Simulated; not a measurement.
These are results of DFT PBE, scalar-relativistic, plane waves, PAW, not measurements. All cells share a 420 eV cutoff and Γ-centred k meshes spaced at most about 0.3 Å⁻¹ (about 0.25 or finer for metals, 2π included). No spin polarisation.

Each guess is relaxed in cell and atoms at zero pressure, on a coarse mesh first where it starts far from rest and then on a converged one. The steps can't lower the symmetry of the start, but it can rise. Energies are static (0 K, no zero-point motion).

This guess for PtS₂ isn't its lowest structure:

```
Pt S
1.0
     4.29351    0.00000    0.00000
     0.00000    4.29351    0.00000
     0.00000    0.00000    8.40106
Pt S
2 4
Cartesian
  0.0000 0.0000 0.0000
  2.1468 2.1468 4.2005
  2.9687 1.3248 0.0000
  1.3248 2.9687 0.0000
  0.8219 0.8219 4.2005
  3.4716 3.4716 4.2005
```

Question: What does it relax into?

Answer: P4_2/mnm at 25.8 Å³/atom → P4_2/mnm (rutile type) at 18.9 Å³/atom. Conventional cell: a = 5.451 Å, c = 3.820 Å. Around Pt lie 6 S at 2.39–2.41 Å; S has 3 Pt at 2.39–2.41 Å.

```
Pt S
1.0
     5.45146    0.00000    0.00000
     0.00000    5.45146    0.00000
     0.00000    0.00000    3.82049
Pt S
2 4
Cartesian
  0.0000 0.0000 0.0000
  2.7257 2.7257 1.9102
  3.7623 1.6892 0.0000
  1.6892 3.7623 0.0000
  1.0365 1.0365 1.9102
  4.4149 4.4149 1.9102
```

Question: How far does this end lie above the lowest form of PtS₂ relaxed in the same way, and what is that form?

Answer: It lies 0.35 eV/atom above the lowest of the 10 forms computed, a structure that the Crystallography Open Database (COD) lists, of the cadmium iodide type. Space group P-3m1 (No. 164), trigonal, a = 3.577 Å, c = 6.497 Å. Pt has 6 S at 2.40 Å; S is surrounded by 3 Pt at 2.40 Å. That form has 24.0 Å³/atom and a gap of 1.49 eV on its mesh; the guess's end has none. Counting S atoms around Pt (those within 1.25 times the shortest such distance or 1.15 times the sum of covalent radii), the guess's end and the lowest form both have Pt 6.

No dispersion correction is applied, so the spacing and binding between layers, chains or molecules are poorly described (P-3m1), and this can change margins and order among such cells. Spin–orbit coupling, which can matter for Pt, is left out. Kohn–Sham gaps at this level usually fall short of measured ones. Some structure types and database cells were kept out of the candidates from the start, so a known form may be missing.
